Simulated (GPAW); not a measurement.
Set up this calculation in GPAW 26.7.0, as an ASE script.

| Property | Result |
| --- | --- |
| Task | relaxation of cell and atoms |
| Functional | PBEsol |
| Potentials or basis | PAW data sets generated in the run's folder for this functional |
| Cutoff | 600 eV |
| Basis | pw |
| k mesh | 11 × 11 × 11 |
| Occupations | fermi-dirac, width 0.05 eV |
| Spin | no spin polarisation |
| Maxiter | 150 |
| Optimizer | BFGS |
| Fmax | 0.02 eV/Å |
| Max steps | 60 |
| Convergence | density=1e-05 forces=0.0001 |

Crystal: Al.

```
CELL_PARAMETERS angstrom
0.00000 2.02481 2.02481
2.02481 0.00000 2.02481
2.02481 2.02481 0.00000
ATOMIC_POSITIONS crystal
Al 0.00000 0.00000 0.00000
```

One way to write it, as run:

run.py

```python
from ase import Atoms
from ase.filters import FrechetCellFilter
from ase.io import write
from ase.optimize import BFGS
from gpaw import GPAW, PW, setup_paths

setup_paths.insert(0, '.')

atoms = Atoms(['Al'],
              cell=[[0.0, 2.024805, 2.024805],
                    [2.024805, 0.0, 2.024805],
                    [2.024805, 2.024805, 0.0]],
              scaled_positions=[[0.0, 0.0, 0.0]],
              pbc=True)

calc = GPAW(mode=PW(600),
            xc='PBEsol',
            kpts={'size': (11, 11, 11), 'gamma': True},
            occupations={'name': 'fermi-dirac', 'width': 0.05},
            nbands=7,
            convergence={'density': 1e-05, 'forces': 0.0001},
            maxiter=150,
            txt='gpaw.txt')
atoms.calc = calc
opt = BFGS(FrechetCellFilter(atoms), trajectory='relax.traj', logfile='-')
done = opt.run(fmax=0.02, steps=60)
calc.write('gs.gpw')
write('result.traj', atoms)
print('Converged:', done)
print('Cell:', atoms.cell.cellpar().round(4))
print('Volume:', round(atoms.get_volume(), 4))
print(atoms.get_scaled_positions().round(5))
```

Potentials or basis: PAW data sets generated in the run's folder for this functional, pw.

Run with:

```sh
$ gpaw-setup -f PBEsol Al
$ OMP_NUM_THREADS=1 python run.py
```

It gave:

| Property | Result |
| --- | --- |
| Relaxed volume | 16.23 Å³/atom |
| Relaxed cell | a = 2.842 Å, b = 2.842 Å, c = 2.842 Å, α = 60.00°, β = 60.00°, γ = 60.00° |
| Space group after relaxing (to 0.05 Å) | Fm-3m (No. 225) |
| Energy gained by relaxing | 2.1 meV/atom |
| Ionic steps | 3 |
| Pressure after relaxing | 0.0 GPa |
| Band gap on the k mesh | none (metal or under the smearing width) |

Caveat: the real-space grid changes only in steps as the cell moves.

Wall time 13 s on 1 thread of Intel(R) Xeon(R) 6975P-C (Granite Rapids), with other jobs on the host, peak memory 0.14 GiB.
